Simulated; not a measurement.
Density of states of MnPt₃ (Pm-3m, a = 3.927 Å, b = 3.927 Å, c = 3.927 Å, α = 90.00°, β = 90.00°, γ = 90.00°), in states per eV and primitive cell, averaged over bins of 0.3 eV. All numbers below come from DFT PBE, scalar-relativistic, plane waves, PAW.

Cutoff 420 eV; k points 12×12×12 on the computed 4-atom cell (Γ-centred); Gaussian smearing, width 0.10 eV; collinear spin from starting moments 4.17 0.16 0.16 0.16 μB.

The cell is relaxed at this level. The states (both spins) are summed by tetrahedra on a 18×18×18 mesh at the self-consistent density. Energies are bin centres; the table starts no lower than −8 eV and ends at 6 eV, or lower where the solved bands end.

It is a metal at this level.

```
E − E_F (eV) total Pt 5d up Pt 5d down Mn 3d up Mn 3d down Pt 6s up Pt 6s down
       -7.90   0.48      0.01        0.01      0.00        0.00      0.18        0.18
       -7.60   0.59      0.03        0.03      0.00        0.00      0.22        0.22
       -7.30   0.80      0.06        0.06      0.01        0.00      0.29        0.29
       -7.00   0.93      0.11        0.10      0.01        0.00      0.32        0.32
       -6.70   1.36      0.36        0.19      0.05        0.01      0.36        0.32
       -6.40   1.82      0.60        0.49      0.06        0.02      0.26        0.29
       -6.10   3.00      1.18        0.68      0.15        0.03      0.44        0.23
       -5.80   5.27      2.17        1.39      0.28        0.07      0.42        0.51
       -5.50   6.54      2.54        2.67      0.31        0.12      0.25        0.41
       -5.20   5.99      2.32        2.84      0.26        0.10      0.11        0.20
       -4.90   5.08      2.07        2.35      0.24        0.08      0.09        0.11
       -4.60   4.32      1.77        2.01      0.22        0.06      0.06        0.07
       -4.30   4.59      2.00        1.93      0.32        0.06      0.06        0.09
       -4.00   5.95      2.73        2.32      0.49        0.07      0.10        0.08
       -3.70   6.49      2.69        2.81      0.47        0.08      0.14        0.11
       -3.40   6.03      1.96        2.93      0.49        0.12      0.15        0.16
       -3.10   6.92      3.18        1.71      1.50        0.06      0.13        0.12
       -2.80   5.59      2.11        1.72      1.24        0.09      0.12        0.12
       -2.50   6.82      1.80        3.02      1.29        0.25      0.09        0.15
       -2.20   6.44      1.75        2.90      1.10        0.27      0.07        0.15
       -1.90   6.69      2.09        2.62      1.41        0.20      0.07        0.11
       -1.60   7.15      1.96        3.23      1.39        0.21      0.07        0.09
       -1.30   4.51      1.67        1.54      0.91        0.09      0.06        0.07
       -1.00   4.88      1.92        1.55      0.82        0.20      0.05        0.08
       -0.70   5.56      2.38        1.20      1.11        0.30      0.06        0.12
       -0.40   5.66      2.74        0.77      1.52        0.21      0.07        0.06
       -0.10   3.27      1.62        1.01      0.26        0.10      0.09        0.03
        0.20   2.77      1.25        1.06      0.15        0.05      0.12        0.02
        0.50   1.48      0.55        0.46      0.12        0.04      0.13        0.01
        0.80   0.69      0.23        0.05      0.09        0.01      0.12        0.01
        1.10   1.44      0.21        0.15      0.09        0.52      0.14        0.03
        1.40   5.18      0.11        0.82      0.04        3.51      0.09        0.15
        1.70   5.50      0.10        1.04      0.02        3.65      0.07        0.28
        2.00   3.73      0.19        0.76      0.02        1.97      0.17        0.30
        2.30   2.39      0.19        0.28      0.02        1.23      0.21        0.14
        2.60   1.47      0.15        0.13      0.02        0.57      0.20        0.07
        2.90   0.93      0.12        0.05      0.02        0.19      0.18        0.04
        3.20   1.07      0.09        0.06      0.01        0.27      0.16        0.06
        3.50   1.54      0.08        0.11      0.01        0.46      0.14        0.17
        3.80   1.24      0.06        0.08      0.01        0.25      0.13        0.15
        4.10   1.09      0.05        0.07      0.01        0.16      0.12        0.14
        4.40   0.99      0.04        0.05      0.01        0.12      0.11        0.13
        4.70   0.92      0.03        0.05      0.01        0.09      0.10        0.13
        5.00   0.84      0.03        0.04      0.01        0.06      0.10        0.12
        5.30   1.08      0.07        0.03      0.01        0.05      0.31        0.11
        5.60   1.08      0.06        0.02      0.01        0.04      0.29        0.11
```

The columns after the total are the main Löwdin projections on the occupied valence shells of the potentials; 2 others are left out. The rest of the total lies in those, in shells that are empty in the free atom, which aren't projected, and between the atoms.

Spin-orbit coupling is left out, which matters for the bands of heavy elements. Only parallel moments were tried here.

Only this magnetic start was tried.

Run times: 3 timed runs behind this took 4.2 to 97 s of wall time each, on 1 to 10 threads of Arm Neoverse V1 or Intel Xeon Platinum 8259CL (Skylake/Cascade Lake), where recorded. Launch command of the longest: `dft run input.yaml --threads 1 --pin off --max-ram 2560MiB --backend cpu --events-out ev --progress --plain --runs-dir out`. Some hosts were shared, so the times are rough. The program was a development build.
